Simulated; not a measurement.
Zr2Au, DFT, PBEsol, PAW with the program's default frozen-core files, scalar-relativistic, run on 1 thread of Arm Neoverse V1 on a shared host.

The cell comes from COD entry 1510330, which wasn't checked; take it as a given geometry. The listed cell was then made from it by scaling, straining or moving an atom.

Command: `dft run input.yaml --threads 1 --pin off --max-ram 4096MiB --backend cpu --events-out ev --progress --plain --runs-dir out`

```yaml
crystal:
  lattice:
    - [-1.6680865775, 1.6680865775, 5.8627737289]
    - [1.6680865775, -1.6680865775, 5.8627737289]
    - [1.6680865775, 1.6680865775, -5.8627737289]
  atoms:
    - { symbol: Zr, position: [0.34, 0.34, 0.0] }
    - { symbol: Zr, position: [0.66, 0.66, 0.0] }
    - { symbol: Au, position: [0.0, 0.0, 0.0] }
kpoints:
  mp_grid: { grid: [17, 17, 17] }
scf:
  occupations: { method: fermi_dirac, width: 0.05 }
hamiltonian:
  xc: pbesol
  pseudopotentials: { kind: paw }
output:
  forces: true
  stress: true
  eigenvalues: true
  efg: { contact_densities: true }
  write_density: true
  write_potential: true
  elf: true
  volumetric_format: npy
```

**Question.** How large is the problem that the program sets up?

**Answer.** 405 irreducible k-points, 1279 plane waves at Γ, 26 bands.

**Question.** About how long does it take, and how much memory does it use?

**Answer.** 56 s of wall time for 6 SCF iterations, with a peak of 0.77 GiB. Times on shared machines scatter by tens of per cent.

**Question.** And the same cell and mesh by all-electron PAW (datasets made for this crystal), asked for forces, stress, eigenvalues, efg, on the same hardware?

**Answer.** 2 min, peak memory 1.7 GiB.
